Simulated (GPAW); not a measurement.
# TaRu (P4/mmm) in GPAW: equation of state

How stiff is TaRu in PBE, and what volume does it want? The cell is scaled to several volumes.

All numbers are computed with GPAW 26.7.0; they aren't measurements. Logs are shortened: lines on timing, memory, paths and dates and some standing lists are left out, and cuts for length are marked. The log counts tension as positive stress, the text compression.

### 1 The crystal as given

The structure is tetragonal, space group P4/mmm (No. 123). Conventional cell: a = 3.053 Å, b = 3.053 Å, c = 3.389 Å, α = 90.00°, β = 90.00°, γ = 90.00°. Ta (site symmetry 4/mmm) is surrounded by 8 Ru at 2.74 Å and 4 Ta at 3.05 Å. Ru (site symmetry 4/mmm) has 8 Ta at 2.74 Å and 4 Ru at 3.05 Å as nearest neighbours.

### 2 Equation of state, PBE

The input, run.py:

```python
from ase import Atoms
from ase.eos import EquationOfState
from ase.io import Trajectory
from ase.units import GPa
from gpaw import GPAW, PW

atoms = Atoms(['Ta', 'Ru'],
              cell=[[3.053, 0.0, 0.0],
                    [0.0, 3.053, 0.0],
                    [0.0, 0.0, 3.389]],
              scaled_positions=[[0.5, 0.5, 0.5],
                                [0.0, 0.0, 0.0]],
              pbc=True)

traj = Trajectory('eos.traj', 'w')
volumes, energies = [], []
for x in [0.94, 0.96, 0.98, 1.0, 1.02, 1.04, 1.06]:
    a = atoms.copy()
    a.set_cell(atoms.cell * x**(1 / 3), scale_atoms=True)
    calc = GPAW(mode=PW(600),
                xc='PBE',
                kpts={'size': (9, 9, 8), 'gamma': True},
                occupations={'name': 'fermi-dirac', 'width': 0.05},
                nbands=28,
                convergence={'density': 1e-05, 'energy': 1e-05},
                maxiter=150,
                txt=f'eos-{x:.2f}.txt')
    a.calc = calc
    energies.append(a.get_potential_energy(force_consistent=True))
    volumes.append(a.get_volume())
    p = -a.get_stress()[:3].mean() / GPa
    calc.write(f'eos-{x:.2f}.gpw')
    traj.write(a)
    print(f'{x:.2f} {volumes[-1]:10.4f} A^3 {energies[-1]:14.6f} eV {p:9.3f} GPa', flush=True)

v0, e0, B = EquationOfState(volumes, energies, eos='birchmurnaghan').fit()
print(f'V0 = {v0:.4f} A^3, E0 = {e0:.6f} eV, B0 = {B / GPa:.2f} GPa')
```

Potentials or basis: GPAW PAW data sets (gpaw-data 1.2.1), pw.

The run is started by

```sh
OMP_NUM_THREADS=1 python run.py
```

Output:

```text
__  _  _
 | _ |_)|_||  |
 |__||  | ||/\| - 26.7.0

Input parameters:
  mode=PW(ecut=600.0),
  convergence={'density': 1e-05, 'energy': 1e-05},
  kpts=MonkhorstPack(size=(9, 9, 8), gamma=True),
  maxiter=150,
  nbands=28,
  occupations=Occupations(name='fermi-dirac', width=0.05),
  xc=XC(name='PBE')

Diagonalizing LCAO Hamiltonian
Converting LCAO to pw mode
   .------.
  /|      |
 * |      |
 | | Ta   |
 | .------.
 |/      /
 Ru-----*

Atoms  # Å, Bohr magnetons
|   | symbol |        x |        y |        z |    initial magnetic moments |
|---|--------|----------|----------|----------|-----------------------------|
| 0 |     Ta | 1.505869 | 1.505869 | 1.671599 | ( 0.0000,  0.0000,  0.0000) |
| 1 |     Ru | 0.000000 | 0.000000 | 0.000000 | ( 0.0000,  0.0000,  0.0000) |

Unit cell  # Å
| periodic |        x |        y |        z |  lengths |    angles |
|----------|----------|----------|----------|----------|-----------|
|      yes | 3.011738 | 0.000000 | 0.000000 | 3.011738 | 90.000000 |
|      yes | 0.000000 | 3.011738 | 0.000000 | 3.011738 | 90.000000 |
|      yes | 0.000000 | 0.000000 | 3.343197 | 3.343197 | 90.000000 |

Number of symmetries: 16
Symmetry operations  # r_c * U_cc + t_c -> r_c
|    | kind |            matrix            |
|----|------|------------------------------|
|  0 |  E   |  1, 0, 0,  0, 1, 0,  0, 0, 1 |
|  1 |  σ   |  1, 0, 0,  0, 1, 0,  0, 0,-1 |
|  2 |  σ   |  1, 0, 0,  0,-1, 0,  0, 0, 1 |
|  3 |  C2  |  1, 0, 0,  0,-1, 0,  0, 0,-1 |
|  4 |  σ   |  0, 1, 0,  1, 0, 0,  0, 0, 1 |
|  5 |  C2  |  0, 1, 0,  1, 0, 0,  0, 0,-1 |
|  6 |  C4  |  0, 1, 0, -1, 0, 0,  0, 0, 1 |
|  7 |  S4  |  0, 1, 0, -1, 0, 0,  0, 0,-1 |
|  8 |  C4  |  0,-1, 0,  1, 0, 0,  0, 0, 1 |
|  9 |  S4  |  0,-1, 0,  1, 0, 0,  0, 0,-1 |
| 10 |  σ   |  0,-1, 0, -1, 0, 0,  0, 0, 1 |
| 11 |  C2  |  0,-1, 0, -1, 0, 0,  0, 0,-1 |
| 12 |  σ   | -1, 0, 0,  0, 1, 0,  0, 0, 1 |
| 13 |  C2  | -1, 0, 0,  0, 1, 0,  0, 0,-1 |
| 14 |  C2  | -1, 0, 0,  0,-1, 0,  0, 0, 1 |
| 15 |  i   | -1, 0, 0,  0,-1, 0,  0, 0,-1 |

BZ-sampling:
  Number of BZ points: 648
  Number of IBZ points: 75

  Monkhorst-Pack size: [9, 9, 8]
  Monkhorst-Pack shift: [0.0, 0.0, 0.0625]

K-points  # in reciprocal-cell coordinates
|     |                                coordinates |     weight |
|-----|--------------------------------------------|------------|
|   0 | (  0.00000000,   0.00000000,   0.00000000) | 0.00154321 |
|   1 | (  0.00000000,   0.00000000,   0.12500000) | 0.00308642 |
|   2 | (  0.00000000,   0.00000000,   0.25000000) | 0.00308642 |
|   3 | (  0.00000000,   0.00000000,   0.37500000) | 0.00308642 |
|   4 | (  0.00000000,   0.00000000,   0.50000000) | 0.00154321 |
|   5 | (  0.11111111,   0.00000000,   0.00000000) | 0.00617284 |
|   6 | (  0.11111111,   0.00000000,   0.12500000) | 0.01234568 |
|   7 | (  0.11111111,   0.00000000,   0.25000000) | 0.01234568 |
|   8 | (  0.11111111,   0.00000000,   0.37500000) | 0.01234568 |
|   9 | (  0.11111111,   0.00000000,   0.50000000) | 0.00617284 |
| ... |                                            |            |
|  74 | (  0.44444444,   0.44444444,   0.50000000) | 0.00617284 |

Plane wave coefficients: 1032
Cutoff: 600.0 eV

Spin-components: 1 (collinear spins)
Bands:           28
Projectors:      12
Spin-degeneracy: 2
Datatype:        complex128

Density:
  Valence electrons: 29.0
  Components: 1
  Grid points: [18 18 20]
  Charge: 0.0  # |e|

Potential:
  Grid points: [18 18 20]

species:
  Ta:
    name:    Tantalum
    Z:       73.0
    valence: 13
    core:    60
    charge:  0.0  # [|e|]
    compensation charges:
      type: gauss
      rc: 0.42  # [Å]
      lmax: 2
    cutoffs:
      filter: 2.36  # [Å]
      core: 3.45  # [Å]
    projectors
    | kind |    occ | energy [eV] | rcut [Å] |
    |------|--------|-------------|----------|
    |   5s |  2.000 |     -72.790 |    1.365 |
    |   6s |  2.000 |      -5.429 |    1.365 |
    |   5p |  6.000 |     -39.427 |    1.349 |
    |   6p |  0.000 |      -1.396 |    1.349 |
    |   5d |  3.000 |      -3.603 |    1.307 |
    |    d |        |      23.609 |    1.307 |

    Using partial waves for Ta as LCAO basis

  Ru:
    name:    Ruthenium
    Z:       44.0
    valence: 16
    core:    28
    charge:  0.0  # [|e|]
    compensation charges:
      type: gauss
      rc: 0.39  # [Å]
      lmax: 2
    cutoffs:
      filter: 2.16  # [Å]
      core: 1.30  # [Å]
    projectors
    | kind |    occ | energy [eV] | rcut [Å] |
    |------|--------|-------------|----------|
    |   4s |  2.000 |     -76.316 |    1.281 |
    |   5s |  1.000 |      -4.236 |    1.281 |
    |   4p |  6.000 |     -46.423 |    1.286 |
    |   5p |  0.000 |      -0.913 |    1.286 |
    |   4d |  7.000 |      -5.203 |    1.254 |
    |    d |        |      22.008 |    1.254 |

    Using partial waves for Ru as LCAO basis

Reference energy: -547417.566384  # eV

eigensolver:
  PPCG
  Converge bands: occupied
  niter=2

density mixing:
  MSR1-Mixer
  Pratt-step length: 0.05
  Maximum mixing coefficient: 0.75
  Old densities: 10
  SVD Regularization: 0.005
  Good broyden scale: 1.0
  Trust region scale: 1.0
  Backstep threshold: 4.0
  History deletion threshold: 6.0
  Fourier metric: weight=20.0, sigma=0.015

occupation numbers:
  Fermi-Dirac:
    width: 0.0500  # eV

poisson solver:
  ecut: 4800.0  # eV

xc functional:
[... 9 lines left out ...]
|iter     | |      energy | eigst |  dens |
|---------|-|-------------|-------|-------|
|iter:   1| |  -21.080515 | +0.12 |       |
|iter:   2| |  -20.647999 | -2.70 | -1.10 |
|iter:   3| |  -19.988898 | -2.18 | -1.17 |
|iter:   4| |  -19.852959 | -2.46 | -1.49 |
|iter:   5| |  -19.853347 | -3.83 | -2.05 |
|iter:   6| |  -19.854853 | -4.12 | -2.36 |
|iter:   7| |  -19.854850 | -5.96 | -3.43 |
|iter:   8| |  -19.854851c| -7.44c| -3.97 |
|iter:   9| |  -19.854851c| -7.92c| -4.42 |
|iter:  10| |  -19.854851c| -8.86c| -5.29c|

Converged in 10 steps
Energy contributions relative to reference atoms: (reference = -547417.566384)

Energy contributions:
  Kinetic:          16.063945
  Coulomb:         -19.090072
  Zero:             -0.376977
  External:          0.000000
  Xc:              -16.441176
  Entropy:          -0.021143
  Spinorbit:         0.000000
  ----------------------------
  Free energy:     -19.865422
  Extrapolated:    -19.854851

dipole moment: (-10.511562, -10.511562, -11.668419)  # |e|*Ang

Fermi level: 13.955
Eigenvalues  # (at kpt = [0.000, 0.000, 0.000])
| band index |      eig [eV] | occ [0-2] |
|------------|---------------|-----------|
|          0 |       -59.074 |     2.000 |
|        ... |               |           |
|          6 |       -20.745 |     2.000 |
|          7 |       -20.745 |     2.000 |
|          8 |         5.099 |     2.000 |
|          9 |         7.753 |     2.000 |
|         10 |         7.998 |     2.000 |
|         11 |        11.445 |     2.000 |
[... 8 lines left out ...]
|         20 |        23.625 |     0.000 |
|         21 |        23.625 |     0.000 |
|        ... |               |           |
|         27 |        35.669 |     0.000 |

No gap
No difference between direct/indirect transitions

Stress tensor  # eV/Ang^3
|         x |         y |         z |
|-----------|-----------|-----------|
| -0.093189 |  0.000000 |  0.000000 |
|  0.000000 | -0.093189 |  0.000000 |
|  0.000000 |  0.000000 | -0.097112 |

# Writing to eos-0.96.gpw (mode='')
```

Run time: 4.4 min. Hardware: 1 thread of Intel Xeon Platinum 8488C (Sapphire Rapids), shared host; peak memory 0.35 GiB.

What came out:

* Equilibrium volume: 16.01 Å³/atom
* Bulk modulus at fixed shape and positions: 251 GPa
* Pressure derivative of the bulk modulus: 4.3

Energy against volume, from the lowest point:
| volume (Å³/atom) | energy (meV/atom) |
| --- | --- |
| 14.846 | 74.62 |
| 15.162 | 37.79 |
| 15.478 | 13.92 |
| 15.794 | 1.72 |
| 16.110 | 0.00 |
| 16.426 | 7.74 |
| 16.742 | 24.00 |

Caveat: the cell was scaled at fixed shape and fractional positions, which overstates the stiffness of a crystal with free parameters, most of all of layers and chains.
